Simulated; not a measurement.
# Fe$_{3}$Si, one cell by several methods

```xyz
4
Lattice="0.0000 2.8137 2.8137 2.8137 0.0000 2.8137 2.8137 2.8137 0.0000" Properties=species:S:1:pos:R:3 pbc="T T T"
Fe    4.2205    4.2205    4.2205
Fe    1.4068    1.4068    1.4068
Fe    2.8137    2.8137    2.8137
Si    0.0000    0.0000    0.0000
```

Atom numbers follow the list: Fe1, Fe2, Fe3, Si4.

The cell is the one relaxed in the Materials Project (mp-2199), not relaxed further here; entries there can be hypothetical.

Other magnetic orders may lie lower; this is the state that the run reached.

All numbers are computed: DFT, r2SCAN, PAW with the program's default frozen-core files, scalar-relativistic; DFT, r2SCAN, all-electron LAPW, scalar-relativistic.

For PAW: a Γ-centred 11×11×11 k mesh, Fermi–Dirac smearing of 0.08 eV, cutoff 500 eV, spin-polarised from start moments Fe1 3, Fe2 3, Fe3 3 μB; the PAW files were made with PBE, and the program remakes their frozen cores for this functional. LAPW targets a basis error of 0.5 meV/atom. The runs share mesh, smearing and spin set-up. Plane-wave (PAW) pressures include the program's estimate of the Pulay term.

Stress and pressure are positive in compression.

Levels count from the Fermi level.

PAW results:

```json
{"quantity": "pressure (GPa)", "PAW": "-0.27"}
{"quantity": "moment of the cell (μB)", "PAW": "6.605"}
{"quantity": "highest filled spin-up level at X (eV)", "PAW": "-0.731"}
{"quantity": "lowest empty spin-up level at X (eV)", "PAW": "3.661"}
{"quantity": "highest filled spin-up level at K (eV)", "PAW": "-0.236"}
{"quantity": "lowest empty spin-up level at K (eV)", "PAW": "3.974"}
{"quantity": "highest filled spin-up level at Γ (eV)", "PAW": "-1.339"}
{"quantity": "lowest empty spin-up level at Γ (eV)", "PAW": "3.912"}
```

Task: What does all-electron LAPW give for the same quantities?

Result: 
| quantity | LAPW |
| --- | --- |
| pressure (GPa) | -0.24 |
| moment of the cell (μB) | 6.610 |
| highest filled spin-up level at X (eV) | -0.753 |
| lowest empty spin-up level at X (eV) | 3.663 |
| highest filled spin-up level at K (eV) | -0.251 |
| lowest empty spin-up level at K (eV) | 3.976 |
| highest filled spin-up level at Γ (eV) | -1.364 |
| lowest empty spin-up level at Γ (eV) | 3.911 |

Timing: of two timed runs behind this (inputs of 4 atoms), the shorter took 56 s of wall time and the longer 2.1 min, on one thread of AMD EPYC 9R45 (Zen 5). Launch command: `dft run input.yaml --threads 1 --pin off --max-ram 6144MiB --backend cpu --events-out ev --progress --plain --runs-dir out`. The hosts were shared with other jobs. The program was a development build.
